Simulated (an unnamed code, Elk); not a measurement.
# Where the states of Be lie

```cif
data_structure
_symmetry_space_group_name_H-M 'P4_2/mnm'
_symmetry_Int_Tables_number 136
_cell_length_a 3.7468
_cell_length_b 3.7468
_cell_length_c 2.2813
_cell_angle_alpha 90.000
_cell_angle_beta 90.000
_cell_angle_gamma 90.000
_cell_volume 32.03
loop_
_atom_site_label
_atom_site_type_symbol
_atom_site_symmetry_multiplicity
_atom_site_Wyckoff_symbol
_atom_site_fract_x
_atom_site_fract_y
_atom_site_fract_z
_atom_site_occupancy
Be1 Be 4 f 0.29741 0.29741 0.00000 1
```

The runs use the primitive cell with vectors (3.747, 0.000, 0.000), (0.000, 3.747, 0.000), (0.000, 0.000, 2.281) Å, to which the k mesh refers.

Structure from Materials Project entry mp-1008501 (possibly hypothetical), not relaxed further.

The calculation used Elk 11.2.3 with local patches, DFT, PBE, all-electron APW+lo, Dirac cores, scalar-relativistic bands.

Settings: a Γ-centred 9×9×14 k mesh, Fermi–Dirac smearing of 0.0816 eV, R·Kmax = 8 on the mean sphere radius, lmax = 10, no spin polarisation; the unnamed code's LAPW agrees with Elk's plain run of this crystal in finding no gap (where the two part, Elk's levels and gaps are left out).

States per eV and cell, averaged over 0.6 eV, from -9.6 to 5.9 eV, with energies (bin centres) from the Fermi level; empty bins are left out. The partial columns, the largest 4 alone, are parts inside the muffin-tin spheres by angular momentum, or the part between the spheres (interstitial), summed over atoms of an element.

```csv
E (eV),total,interstitial,Be p,Be s,Be d
-9.4,0.48,0.28,0.04,0.16,0.00
-8.8,0.49,0.28,0.06,0.15,0.00
-8.2,0.59,0.34,0.09,0.16,0.00
-7.6,0.65,0.37,0.11,0.16,0.00
-7.1,0.72,0.41,0.14,0.17,0.00
-6.5,0.75,0.42,0.17,0.15,0.01
-5.9,0.84,0.47,0.21,0.15,0.01
-5.3,0.92,0.51,0.26,0.13,0.01
-4.8,1.12,0.62,0.36,0.13,0.01
-4.2,1.12,0.62,0.39,0.10,0.01
-3.6,0.89,0.49,0.32,0.06,0.01
-3.0,1.08,0.58,0.41,0.07,0.02
-2.4,0.99,0.53,0.39,0.05,0.02
-1.9,0.88,0.47,0.35,0.04,0.02
-1.3,0.73,0.38,0.29,0.04,0.02
-0.7,0.62,0.32,0.23,0.05,0.02
-0.1,0.35,0.18,0.13,0.03,0.01
0.5,0.29,0.15,0.11,0.02,0.01
1.0,0.48,0.25,0.18,0.03,0.02
1.6,1.06,0.55,0.34,0.12,0.06
2.2,1.36,0.71,0.37,0.20,0.08
2.8,1.29,0.67,0.39,0.16,0.08
3.3,1.11,0.57,0.34,0.13,0.07
3.9,0.81,0.41,0.26,0.09,0.05
4.5,1.01,0.51,0.34,0.10,0.06
5.1,1.08,0.53,0.37,0.11,0.06
5.7,1.01,0.48,0.35,0.11,0.06
```

Which of the resolved shells contributes most within 0.3 eV of the Fermi level?

Be p, with 35 % of all states there; Be s follows with 10 %.

Wall-clock times with 4 atoms in the input: unnamed code, 5.8 s, on one thread of Intel Xeon 6975P-C (Granite Rapids). The times give a sense of scale. The hosts were shared with other jobs. The unnamed code was a development build.
